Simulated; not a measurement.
# BaF2 (Frankdicksonite) (Fm-3m): further runs

Aim: see how the results for BaF2 (Frankdicksonite) move with the level of theory and the settings. Levels: revPBE, BLYP, PBE. Tasks: relaxation of cell and atoms, single point.

Everything below comes from runs of the program. Logs are shortened: lines on timing, memory, paths and dates and some standing lists are left out, and cuts for length are marked.

## 1. The crystal as given

It takes space group Fm-3m (No. 225, cubic). Conventional cell: a = 6.200 Å, b = 6.200 Å, c = 6.200 Å, α = 90.00°, β = 90.00°, γ = 90.00°. Ba (site symmetry m-3m) is surrounded by 8 F at 2.68 Å. F (site symmetry -43m) is surrounded by 4 Ba at 2.68 Å.

## 2. Relaxation of cell and atoms, revPBE

input.yaml reads:

```yaml
crystal:
  lattice:
    - [0.0, 3.10005, 3.10005]
    - [3.10005, 0.0, 3.10005]
    - [3.10005, 3.10005, 0.0]
  atoms:
    - { symbol: Ba, position: [0.0, 0.0, 0.0] }
    - { symbol: F, position: [0.75, 0.75, 0.75] }
    - { symbol: F, position: [0.25, 0.25, 0.25] }
hamiltonian:
  xc: revpbe
  pseudopotentials: { kind: paw }
kpoints:
  mp_grid: { grid: [8, 8, 8] }
scf:
  occupations: { method: fermi_dirac, width: 0.05 }
output:
  forces: true
  stress: true
relax:
  f_tol: 0.01
  max_steps: 40
  cell: { stress_tol: 0.05 }
```

Potentials or basis: built-in PAW.

The run is started by

```console
> dft run input.yaml --threads 2 --pin off --max-ram 5632MiB --backend cpu --events-out ev --progress --plain --runs-dir out
```

The program printed:

```text
Warning: RAYON_NUM_THREADS=2 ignored (pool sized by the plan → 2); use --threads N
Engine: dft, aarch64-unknown-linux-gnu
Pseudopotentials: kind: paw
Pseudopotential: Ba, paw, valence charge 10, recommended cutoff 420 eV (normal), Ba.paw
Pseudopotential: F, paw, valence charge 7, recommended cutoff 420 eV (normal), F.paw
Functional definition: revPBE
  parameter kappa = 1.245
  parameter beta = 0.06672455060314922
  exchange = pbe_x(kappa = kappa, mu = beta*pi^2/3)
  correlation = pbe_c(beta = beta)
Crystal: 3 atoms, lattice volume = 59.585 Å³
Basis set: ecut = 420 eV, 1211 PW (Γ), exchange–correlation on 60×60×60 points (8 copies of the dense FFT grid, shifted against one another)
Bands: 16, of which v1, the nominal top of the filled ones, is band 12 counted from 1 (11 counted from 0)
Symmetry: 48 space group operations
Space group: Fm-3m (ITA 225), of the structure as read, at distance tolerance 3.9e-5 Å
k-points: 29 of 512
Non-local potential: Ba, projectors of the file, l = 0: 3, l = 1: 2, l = 2: 2, l = 3: 2
Non-local potential: F, projectors of the file, l = 0: 2, l = 1: 2, l = 2: 1
PAW form: soft (Blöchl's): semilocal exchange-correlation on the pseudo side does not see the compensation charge
PAW frozen core: Ba, regenerated for the run's functional, and the local potential with it (the file was generated under x = pbe(κ = 0.804, μ = 0.2195149727645171), c = pbe(β = 0.06672455060314922))
PAW frozen core: F, regenerated for the run's functional, and the local potential with it (the file was generated under x = pbe(κ = 0.804, μ = 0.2195149727645171), c = pbe(β = 0.06672455060314922))
PAW one-centre angular grid: Ba, 194 points (default); XC on 64 Gauss nodes
PAW one-centre angular grid: F, 110 points (default); XC on 64 Gauss nodes
Initial density: superposition of atomic densities (neutral atoms: chi_scale 0, normalization atom), corrected by the library's trained network
Initial wavefunctions: pseudopotential atomic-orbital guess
Functional: x = revpbe(κ = 1.245, μ = 0.2195149727645171), c = pbe(β = 0.06672455060314922)
SCF iter   1: F=—  HF=-7582.205821 eV  |F-HF|=—  |Δ(HF+E_count)|=         —  Δρ=3.94e-3  dr2=9.24e-3  ethr=1.77e-3  ⟨swp⟩=7.8  Hψ=3242  notcnv=0
preconditioner: auto → none  [insulator: Δε(μ)=7.166 eV  Ē_g=16.915 eV  σ=0.050 eV  W_gap=1.00  n_scr=14 (ndim 8)  ℏωp=23.6 eV  f_vac=0.138  D(μ)=0.00/eV (n_scr^D=0)  ε∞_Penn≈2.9]
SCF iter   2: F=—  HF=-7582.206014 eV  |F-HF|=—  |Δ(HF+E_count)|=   1.93e-4  Δρ=3.49e-3  dr2=3.57e-3  ethr=3.85e-5  ⟨swp⟩=2.0  Hψ=1127  notcnv=0
SCF iter   3: F=—  HF=-7582.205092 eV  |F-HF|=—  |Δ(HF+E_count)|=   9.22e-4  Δρ=7.82e-4  dr2=2.29e-4  ethr=1.49e-5  ⟨swp⟩=2.0  Hψ=683  notcnv=0
SCF iter   4: F=—  HF=-7582.205230 eV  |F-HF|=—  |Δ(HF+E_count)|=   1.37e-4  Δρ=2.11e-4  dr2=2.76e-5  ethr=9.53e-7  ⟨swp⟩=2.0  Hψ=767  notcnv=0
SCF iter   5: F=—  HF=-7582.205347 eV  |F-HF|=—  |Δ(HF+E_count)|=   1.18e-4  Δρ=2.50e-5  dr2=2.50e-7  ethr=1.15e-7  ⟨swp⟩=2.9  Hψ=780  notcnv=0
SCF iter   6: F=-7582.205347 eV  HF=-7582.205347 eV  |F-HF|=2.17e-8  |Δ(HF+E_count)|=   8.17e-8  Δρ=6.60e-6  dr2=1.88e-8  ethr=4.17e-10  ⟨swp⟩=5.0  Hψ=1820  notcnv=0
SCF 1 converged in 6 iterations: F = -7582.205347 eV  dr2 = 1.88e-8
relax step   1: F+E_penalty+E_count = -7582.20534745 eV  Δ(F+E_penalty+E_count) = +0.000e0 eV  max|allowed force component| = 6.939e-18 eV/Å  Δτ_max = 0.0000 Å  P = +3.413 GPa  Ω = 59.585 Å³  (6 SCF iters, dr2 threshold 1.00e-7 eV, accepted)
Crystal: 3 atoms, lattice volume = 67.121 Å³
Basis set: ecut = 420 eV, 1363 PW (Γ), exchange–correlation on 60×60×60 points (8 copies of the dense FFT grid, shifted against one another)
Initial density: handed on by an earlier stage of this run
Initial wavefunctions: those handed on with the density
iter 1 solved again at ethr=2.51e-4 eV; its pass at ethr=3.10e-3 eV (dr2=6.02e-2 eV) is discarded
SCF iter   1: F=—  HF=-7582.198197 eV  |F-HF|=—  |Δ(HF+E_count)|=         —  Δρ=7.87e-3  dr2=6.19e-2  ethr=2.51e-4  ⟨swp⟩=1.4  Hψ=3775  notcnv=0
preconditioner: auto → none  [insulator: Δε(μ)=6.731 eV  Ē_g=16.458 eV  σ=0.050 eV  W_gap=1.00  n_scr=14 (ndim 8)  ℏωp=22.2 eV  f_vac=0.179  D(μ)=0.00/eV (n_scr^D=0)  ε∞_Penn≈2.8]
SCF iter   2: F=—  HF=-7582.187062 eV  |F-HF|=—  |Δ(HF+E_count)|=   1.11e-2  Δρ=7.59e-3  dr2=1.98e-2  ethr=2.51e-4  ⟨swp⟩=3.5  Hψ=1038  notcnv=0
SCF iter   3: F=—  HF=-7582.181990 eV  |F-HF|=—  |Δ(HF+E_count)|=   5.07e-3  Δρ=1.87e-3  dr2=2.59e-3  ethr=8.23e-5  ⟨swp⟩=2.0  Hψ=1028  notcnv=0
SCF iter   4: F=—  HF=-7582.179833 eV  |F-HF|=—  |Δ(HF+E_count)|=   2.16e-3  Δρ=5.42e-4  dr2=1.76e-4  ethr=1.08e-5  ⟨swp⟩=3.0  Hψ=842  notcnv=0
SCF iter   5: F=—  HF=-7582.180004 eV  |F-HF|=—  |Δ(HF+E_count)|=   1.71e-4  Δρ=9.42e-5  dr2=4.17e-6  ethr=7.33e-7  ⟨swp⟩=2.2  Hψ=750  notcnv=0
SCF iter   6: F=-7582.180009 eV  HF=-7582.180009 eV  |F-HF|=7.27e-8  |Δ(HF+E_count)|=   5.47e-6  Δρ=7.86e-6  dr2=2.63e-8  ethr=1.25e-9  ⟨swp⟩=4.7  Hψ=2378  notcnv=0
SCF 2 converged in 6 iterations: F = -7582.180009 eV  dr2 = 2.63e-8
relax step   2: F+E_penalty+E_count = -7582.18000924 eV  Δ(F+E_penalty+E_count) = +2.534e-2 eV  max|allowed force component| = 1.773e-17 eV/Å  Δτ_max = 0.0000 Å  P = -3.309 GPa  Ω = 67.121 Å³  energy of the carried Pulay correction = -1.534e-2 eV  (6 SCF iters, dr2 threshold 3.00e-7 eV, rejected (line search))
[... 28 lines left out ...]
SCF iter   3: F=—  HF=-7582.243526 eV  |F-HF|=—  |Δ(HF+E_count)|=   8.08e-5  Δρ=1.42e-4  dr2=2.53e-6  ethr=4.95e-8  ⟨swp⟩=2.0  Hψ=638  notcnv=0
SCF iter   4: F=—  HF=-7582.243550 eV  |F-HF|=—  |Δ(HF+E_count)|=   2.38e-5  Δρ=1.27e-5  dr2=2.90e-8  ethr=1.05e-8  ⟨swp⟩=2.0  Hψ=783  notcnv=0
SCF iter   5: F=—  HF=-7582.243550 eV  |F-HF|=—  |Δ(HF+E_count)|=   1.58e-7  Δρ=1.57e-6  dr2=5.61e-10  ethr=1.21e-10  ⟨swp⟩=2.5  Hψ=799  notcnv=0
SCF iter   6: F=-7582.243550 eV  HF=-7582.243550 eV  |F-HF|=4.73e-11  |Δ(HF+E_count)|=   3.31e-9  Δρ=1.27e-7  dr2=5.85e-12  ethr=1.00e-12  ⟨swp⟩=5.0  Hψ=2497  notcnv=0
SCF 5 converged in 6 iterations: F = -7582.243550 eV  dr2 = 5.85e-12
relax step   5: F+E_penalty+E_count = -7582.24354989 eV  Δ(F+E_penalty+E_count) = -1.075e-2 eV  max|allowed force component| = 4.934e-17 eV/Å  Δτ_max = 0.0000 Å  P = +0.344 GPa  Ω = 62.979 Å³  stress off target by 3.44e-1 GPa  SCF on the basis re-selected at this cell (its energy is not comparable with the rows above)  (6 SCF iters)
basis re-selected at this cell: Δ(F+E_penalty+E_count) = -1.075e-2 eV, ΔP = +0.355 GPa vs the last step (what re-selecting the basis moved, of the pressure what is left beyond the Pulay correction that the steps carried, after the strain that the cell walked since its last selection, with what the two solves' SCF thresholds leave and, on support functions, any second-order correction that the steps lacked; it is no measure of the basis error at this ecutwfc). This SCF's stress stands 3.44e-1 GPa from its target on what of the cell is left free (relax.cell.stress_tol is 5.00e-2 GPa) and its largest allowed force component is 4.93e-17 eV/Å (relax.f_tol is 1.00e-2 eV/Å): not within both, so this SCF does not close the relaxation
Crystal: 3 atoms, lattice volume = 63.349 Å³
iter 1 solved again at ethr=5.29e-7 eV; its pass at ethr=3.10e-3 eV (dr2=1.27e-4 eV) is discarded
SCF iter   1: F=—  HF=-7582.243132 eV  |F-HF|=—  |Δ(HF+E_count)|=         —  Δρ=3.97e-4  dr2=1.42e-4  ethr=5.29e-7  ⟨swp⟩=2.0  Hψ=3270  notcnv=0
preconditioner: auto → none  [insulator: Δε(μ)=6.856 eV  Ē_g=16.615 eV  σ=0.050 eV  W_gap=1.00  n_scr=14 (ndim 8)  ℏωp=22.9 eV  f_vac=0.149  D(μ)=0.00/eV (n_scr^D=0)  ε∞_Penn≈2.9]
SCF iter   2: F=—  HF=-7582.243233 eV  |F-HF|=—  |Δ(HF+E_count)|=   1.01e-4  Δρ=3.71e-4  dr2=4.46e-5  ethr=5.29e-7  ⟨swp⟩=2.9  Hψ=794  notcnv=0
SCF iter   3: F=—  HF=-7582.243225 eV  |F-HF|=—  |Δ(HF+E_count)|=   8.13e-6  Δρ=8.69e-5  dr2=5.11e-6  ethr=1.86e-7  ⟨swp⟩=2.0  Hψ=686  notcnv=0
SCF iter   4: F=-7582.243226 eV  HF=-7582.243226 eV  |F-HF|=2.18e-7  |Δ(HF+E_count)|=   1.08e-6  Δρ=2.31e-5  dr2=2.84e-7  ethr=1.23e-9  ⟨swp⟩=3.7  Hψ=2032  notcnv=0
SCF 6 converged in 4 iterations: F = -7582.243226 eV  dr2 = 2.84e-7
relax step   6: F+E_penalty+E_count = -7582.24322600 eV  Δ(F+E_penalty+E_count) = +3.239e-4 eV  max|allowed force component| = 3.932e-17 eV/Å  Δτ_max = 0.0000 Å  P = +0.051 GPa  Ω = 63.349 Å³  energy of the carried Pulay correction = -7.796e-4 eV  (4 SCF iters, dr2 threshold 2.96e-7 eV, accepted)
Crystal: 3 atoms, lattice volume = 63.414 Å³
iter 1 solved again at ethr=2.12e-8 eV; its pass at ethr=3.10e-3 eV (dr2=5.10e-6 eV) is discarded
SCF iter   1: F=—  HF=-7582.242964 eV  |F-HF|=—  |Δ(HF+E_count)|=         —  Δρ=7.89e-5  dr2=5.51e-6  ethr=2.12e-8  ⟨swp⟩=2.0  Hψ=3273  notcnv=0
preconditioner: auto → none  [insulator: Δε(μ)=6.842 eV  Ē_g=16.605 eV  σ=0.050 eV  W_gap=1.00  n_scr=14 (ndim 8)  ℏωp=22.8 eV  f_vac=0.149  D(μ)=0.00/eV (n_scr^D=0)  ε∞_Penn≈2.9]
SCF iter   2: F=—  HF=-7582.243095 eV  |F-HF|=—  |Δ(HF+E_count)|=   1.31e-4  Δρ=6.60e-5  dr2=1.49e-6  ethr=2.12e-8  ⟨swp⟩=2.0  Hψ=725  notcnv=0
SCF iter   3: F=—  HF=-7582.243095 eV  |F-HF|=—  |Δ(HF+E_count)|=   5.56e-8  Δρ=2.28e-5  dr2=3.25e-7  ethr=6.22e-9  ⟨swp⟩=2.0  Hψ=783  notcnv=0
SCF iter   4: F=—  HF=-7582.243095 eV  |F-HF|=—  |Δ(HF+E_count)|=   9.64e-8  Δρ=4.37e-6  dr2=1.01e-8  ethr=1.36e-9  ⟨swp⟩=2.6  Hψ=753  notcnv=0
SCF iter   5: F=-7582.243095 eV  HF=-7582.243095 eV  |F-HF|=5.71e-10  |Δ(HF+E_count)|=   1.51e-8  Δρ=8.14e-7  dr2=2.44e-10  ethr=2.75e-11  ⟨swp⟩=4.1  Hψ=1585  notcnv=0
SCF 7 converged in 5 iterations: F = -7582.243095 eV  dr2 = 2.44e-10
relax step   7: F+E_penalty+E_count = -7582.24309504 eV  Δ(F+E_penalty+E_count) = +1.310e-4 eV  max|allowed force component| = 1.927e-17 eV/Å  Δτ_max = 0.0000 Å  P = +0.001 GPa  Ω = 63.414 Å³  energy of the carried Pulay correction = -9.215e-4 eV  (5 SCF iters, dr2 threshold 6.61e-9 eV, accepted)
iter 1 solved again at ethr=9.63e-7 eV; its pass at ethr=3.10e-3 eV (dr2=2.31e-4 eV) is discarded
SCF iter   1: F=—  HF=-7582.243884 eV  |F-HF|=—  |Δ(HF+E_count)|=         —  Δρ=5.38e-5  dr2=2.61e-7  ethr=9.63e-7  ⟨swp⟩=2.3  Hψ=4292  notcnv=0
eigensolver tolerance schedule: the retry pair's looser diagonalisation over-reported the residual by 883.68 of it (diagonalisation noise at 0.38 of the residual, at the tolerance the schedule requests for it); recorded, not acted on — ethr = c·dr2/N_el stays at c = 1.0e-1
preconditioner: auto → none  [insulator: Δε(μ)=6.840 eV  Ē_g=16.604 eV  σ=0.050 eV  W_gap=1.00  n_scr=14 (ndim 8)  ℏωp=22.8 eV  f_vac=0.149  D(μ)=0.00/eV (n_scr^D=0)  ε∞_Penn≈2.9]
SCF iter   2: F=—  HF=-7582.244016 eV  |F-HF|=—  |Δ(HF+E_count)|=   1.32e-4  Δρ=2.32e-5  dr2=7.77e-8  ethr=1.09e-9  ⟨swp⟩=2.2  Hψ=830  notcnv=0
SCF iter   3: F=—  HF=-7582.244016 eV  |F-HF|=—  |Δ(HF+E_count)|=   9.32e-8  Δρ=1.19e-5  dr2=1.91e-8  ethr=3.24e-10  ⟨swp⟩=2.0  Hψ=637  notcnv=0
SCF iter   4: F=—  HF=-7582.244016 eV  |F-HF|=—  |Δ(HF+E_count)|=   1.83e-8  Δρ=1.86e-6  dr2=9.40e-10  ethr=7.97e-11  ⟨swp⟩=2.0  Hψ=783  notcnv=0
SCF iter   5: F=-7582.244016 eV  HF=-7582.244016 eV  |F-HF|=4.73e-11  |Δ(HF+E_count)|=  3.82e-11  Δρ=3.50e-7  dr2=2.08e-11  ethr=1.00e-12  ⟨swp⟩=4.9  Hψ=2426  notcnv=0
SCF 8 converged in 5 iterations: F = -7582.244016 eV  dr2 = 2.08e-11
relax step   8: F+E_penalty+E_count = -7582.24401639 eV  Δ(F+E_penalty+E_count) = -9.214e-4 eV  max|allowed force component| = 2.159e-17 eV/Å  Δτ_max = 0.0000 Å  P = +0.014 GPa  Ω = 63.414 Å³  stress off target by 1.38e-2 GPa  SCF on the basis re-selected at this cell (its energy is not comparable with the rows above)  (5 SCF iters)
basis re-selected at this cell: Δ(F+E_penalty+E_count) = -9.214e-4 eV, ΔP = +0.012 GPa vs the last step (what re-selecting the basis moved, of the pressure what is left beyond the Pulay correction that the steps carried, after the strain that the cell walked since its last selection, with what the two solves' SCF thresholds leave and, on support functions, any second-order correction that the steps lacked; it is no measure of the basis error at this ecutwfc). This SCF's stress stands 1.38e-2 GPa from its target on what of the cell is left free (relax.cell.stress_tol is 5.00e-2 GPa) and its largest allowed force component is 2.16e-17 eV/Å (relax.f_tol is 1.00e-2 eV/Å): within both
SCF converged after 5 iterations
Free energy (F): -7582.244016 eV
Harris-Foulkes:  -7582.244016 eV  (|F-HF|=4.73e-11)
Internal energy: -7582.244016 eV  (E = F + TS)
E sigma→0 (E₀):  -7582.244016 eV
Fermi energy:    6.280058 eV
--- Per-component energies (eV) ---
  E_band       = -112.646364
  E_kinetic    = 583.526947
  E_local      = -1594.758282  (includes V_loc(G=0)·N_el)
  E_nonlocal   = 201.346963
  E_hartree    = 603.255556
  E_xc         = -331.107489
  E_vxc        = -343.243050  (∫ρ·V_xc dr)
  E_paw        = -5635.070443  (= ΣΔE_a)
  E_vpaw       = -166.034198  (= ΣTr[D̂ρ^β])
  E_aug_tail   = 0.004148  (compensation charges beyond the density's cutoff)
  E_ewald      = -1409.372946
  E_core_change = -0.068471  (= ΣΔE_core)
  E_smearing   = -0.000000  (= −TS)
  E_closure    = 0.000000  (closes the sum)
  Σ components = -7582.244016   (vs F -7582.244016, Δ=0.00e0)
--- Forces (eV/Å), atoms counted from 1 ---
  atom   1  Ba    -0.00000000     0.00000000    -0.00000000
  atom   2  F      0.00000000    -0.00000000     0.00000000
  atom   3  F     -0.00000000     0.00000000    -0.00000000
  max |Σ_I F_I| component: 9.25e-18 eV/Å
--- Stress (GPa, compression-positive) ---
        0.013765      -0.000000      -0.000000
       -0.000000       0.013765       0.000000
       -0.000000       0.000000       0.013765
  P = ⅓ Tr σ = 0.0138 GPa (0.138 kbar)
--- Relaxed structure (6 steps of the walk, 5 accepted, 2 SCFs on fresh bases) ---
  F+E_penalty+E_count = -7582.24401639 eV   max|allowed force component| = 2.159e-17 eV/Å   (the final SCF, on the basis selected at the relaxed cell)
  cell:  # Å, volume = 63.4143 Å³
    - [-1.2101507971246762e-34, 3.1650877750964046, 3.1650877750964046]
    - [3.1650877750964046, -1.3056891441175212e-34, 3.1650877750964046]
    - [3.1650877750964046, 3.1650877750964046, 6.687675793175462e-35]
  atoms:
    - { symbol: Ba, position: [-1.650215775480587e-35, -1.661001499503336e-35, 3.559288927507147e-36] }
    - { symbol: F, position: [0.75, 0.75, 0.75] }
    - { symbol: F, position: [0.25, 0.25, 0.25] }
```

It took 5.7 s on 2 threads of Arm Neoverse V2, shared host; peak memory 0.34 GiB.

What came out:

```
Free energy                            : -7582.2440 eV
Relaxed volume                         : 21.14 Å³/atom
Relaxed cell                           : a = 4.476 Å, b = 4.476 Å, c = 4.476 Å, α = 60.00°, β = 60.00°, γ = 60.00°
Space group after relaxing (to 0.05 Å) : Fm-3m (No. 225)
Energy gained by relaxing              : 12.9 meV/atom
Ionic steps                            : 7
Pressure after relaxing                : 0.0 GPa
Band gap on the k mesh                 : 6.84 eV
```

The path:
```
step  energy change (eV)  largest force (eV/Å)  volume (Å³)
   1              0.0000                0.0000        59.58
   2             -0.0269                0.0000        63.19
   3             -0.0275                0.0000        62.98
   4             -0.0382                0.0000        62.98
   5             -0.0379                0.0000        63.35
   6             -0.0377                0.0000        63.41
   7             -0.0387                0.0000        63.41
```

Final structure:
```
Ba F
1.0
     0.00000    3.16509    3.16509
     3.16509    0.00000    3.16509
     3.16509    3.16509    0.00000
Ba F
1 2
Direct
  0.00000 0.00000 0.00000
  0.75000 0.75000 0.75000
  0.25000 0.25000 0.25000
```

Caveat: the plane-wave basis is chosen anew once the cell has moved, so the energies of steps on either side of that aren't comparable; the pressure holds a Pulay correction of +0.3 GPa for the finite cutoff; spin-orbit coupling is left out, which moves the levels of the heavy elements; the PAW data sets come from PBE, with cores solved anew for the run's functional, which leaves a small shift of forces and pressure. A k mesh can miss the band edges.

## 3. Relaxation of cell and atoms, BLYP

Changes to input.yaml since step 2:

```diff
@@ -10,3 +10,3 @@
 hamiltonian:
-  xc: revpbe
+  xc: blyp
   pseudopotentials: { kind: paw }
@@ -19,2 +19,6 @@
   stress: true
+  write_density: true
+  write_potential: true
+  elf: true
+  volumetric_format: npy
 relax:
```

Potentials or basis: built-in PAW.

The run is started by

```console
> dft run input.yaml --threads 2 --pin off --max-ram 5632MiB --backend cpu --events-out ev --progress --plain --runs-dir out
```

It took 6.9 s on 2 threads of Arm Neoverse V2, shared host; peak memory 0.34 GiB.

Results (log left out):

```yaml
Free_energy: -7596.4420 eV
Relaxed_volume: 21.00 Å³/atom
Relaxed_cell: a = 4.466 Å, b = 4.466 Å, c = 4.466 Å, α = 60.00°, β = 60.00°, γ = 60.00°
Space_group_after_relaxing_to_0.05_Å: Fm-3m (No. 225)
Energy_gained_by_relaxing: 11.0 meV/atom
Ionic_steps: 7
Pressure_after_relaxing: 0.0 GPa
Band_gap_on_the_k_mesh: 6.64 eV, indirect (least direct gap 6.71 eV)
```

The path:
```csv
step,energy change (eV),largest force (eV/Å),volume (Å³)
1,0.0000,0.0000,59.58
2,-0.0193,0.0000,62.76
3,-0.0200,0.0000,62.57
4,-0.0327,0.0000,62.57
5,-0.0320,0.0000,62.93
6,-0.0318,0.0000,63.00
7,-0.0331,0.0000,63.00
```

Final structure:
```xyz
3
Lattice="0.0000 3.1581 3.1581 3.1581 0.0000 3.1581 3.1581 3.1581 0.0000" Properties=species:S:1:pos:R:3 pbc="T T T"
Ba    0.0000    0.0000    0.0000
F     4.7372    4.7372    4.7372
F     1.5791    1.5791    1.5791
```

Levels at points of the mesh, in eV from the valence-band top:
```tsv
k point	band 8	band 9	band 10	band 11	band 12	band 13	band 14	band 15	band 16
(0.00, 0.00, 0.00)	-1.30	-1.30	-0.07	-0.07	-0.07	6.64	9.14	9.14	11.13
(0.00, 0.00, -0.50)	-0.94	-0.59	-0.35	-0.17	-0.17	8.93	9.09	9.09	9.44
(0.00, -0.50, -0.50)	-0.34	-0.34	-0.28	-0.28	-0.11	7.27	8.92	10.50	11.72
```

Caveat: the plane-wave basis is chosen anew once the cell has moved, so the energies of steps on either side of that aren't comparable; the pressure holds a Pulay correction of +0.5 GPa for the finite cutoff; spin-orbit coupling is left out, which moves the levels of the heavy elements; the PAW data sets come from PBE, with cores solved anew for the run's functional, which leaves a small shift of forces and pressure. BLYP gives volumes clearly too large for solids.

## 4. Single point, PBE

input.yaml reads:

```yaml
crystal:
  lattice:
    - [0.0, 3.10005, 3.10005]
    - [3.10005, 0.0, 3.10005]
    - [3.10005, 3.10005, 0.0]
  atoms:
    - { symbol: Ba, position: [0.0, 0.0, 0.0] }
    - { symbol: F, position: [0.75, 0.75, 0.75] }
    - { symbol: F, position: [0.25, 0.25, 0.25] }
hamiltonian:
  xc: pbe
  pseudopotentials: { kind: paw }
kpoints:
  mp_grid: { grid: [8, 8, 8] }
scf:
  occupations: { method: gaussian, width: 0.012 }
output:
  forces: true
  stress: true
  eigenvalues: true
```

The run is started by

```console
> dft run input.yaml --threads 2 --pin off --max-ram 5632MiB --backend cpu --events-out ev --progress --plain --runs-dir out
```

Wall time 0.82 s (2 threads of Arm Neoverse V2, shared host); peak memory 0.32 GiB.

The run converged. Its results:

| Property | Result |
| --- | --- |
| Free energy | -7572.4043 eV |
| Pressure | 1.3 GPa |
| Band gap on the k mesh | 6.83 eV, indirect (least direct gap 6.93 eV) |

Levels at points of the mesh, in eV from the valence-band top:
```tsv
k point	band 10	band 11	band 12	band 13	band 14	band 15
(0.00, 0.00, 0.00)	-0.10	-0.10	-0.10	6.83	9.27	9.27
(0.00, 0.00, -0.50)	-0.36	-0.18	-0.18	9.18	9.26	9.26
(0.00, -0.50, -0.50)	-0.33	-0.33	-0.16	7.31	9.08	10.76
```

Caveat: the pressure holds a Pulay correction of +0.4 GPa for the finite cutoff; spin-orbit coupling is left out, which moves the levels of the heavy elements. A k mesh can miss the band edges.

(Part 1 of 2 ends here.)
